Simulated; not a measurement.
## ZnF2: Zn-67 NMR of the central transition

Cell: a Materials Project structure (computed, not necessarily an observed phase).

Space group Pbcn (No. 60); a = 4.6813, b = 5.6562, c = 5.1429 Å.

| site | Wyckoff | site symmetry | x | y | z |
| --- | --- | --- | --- | --- | --- |
| Zn | 4c | .2. | 0.5000 | 0.6626 | 0.7500 |
| F | 8d | 1 | 0.7315 | 0.6115 | 0.0806 |

One atom of each set is listed.

Method: Kohn–Sham DFT, PBE, plane waves and PAW, scalar-relativistic, 420 eV cutoff, Γ-centred 5×4×5 k-points, Fermi–Dirac smearing 0.02 eV.

Zn-67 has I = 5/2 and Q = 122.0 mb (Pyykkö 2018); at 18.8 T its Larmor frequency is ν₀ = 50.2 MHz. Only the quadrupole interaction is simulated: positions count from each site's isotropic chemical shift, and J coupling is left out, as are shift anisotropy and dipolar coupling, which fast spinning averages.

**Question.** Simulate the second-order pattern (fast magic-angle spinning, Gaussian broadening 0.1 kHz) of site Zn (6 F at 1.99–2.08 Å).

**Answer.** The calculation gives C_Q = -2.83 MHz and η = 0.18, so ν_Q = 0.424 MHz and the centre of gravity lies at -19.3 ppm (-0.967 kHz).

```csv
offset (kHz),height
-2.511,0
-2.433,2
-2.355,6
-2.277,7
-2.200,7
-2.122,8
-2.044,8
-1.966,8
-1.888,8
-1.810,8
-1.733,9
-1.655,19
-1.577,44
-1.499,64
-1.421,86
-1.344,77
-1.266,62
-1.188,56
-1.110,53
-1.032,52
-0.954,52
-0.877,53
-0.799,55
-0.721,59
-0.643,65
-0.565,79
-0.488,100
-0.410,89
-0.332,69
-0.254,43
-0.176,8
-0.099,0
```

At this cell the PBE pressure is 6 GPa, so with PBE the cell would grow if it were relaxed. The entry's cell may itself be off.

Run time: a run of the calculation behind this (12 atoms in its input) took 17 s on one thread of AMD EPYC 7R43 (Zen 3). Launch command: `dft run input.yaml --threads 1 --pin off --max-ram 2560MiB --backend cpu --events-out ev --progress --plain --runs-dir out`. The host was shared, and the program was a development build.
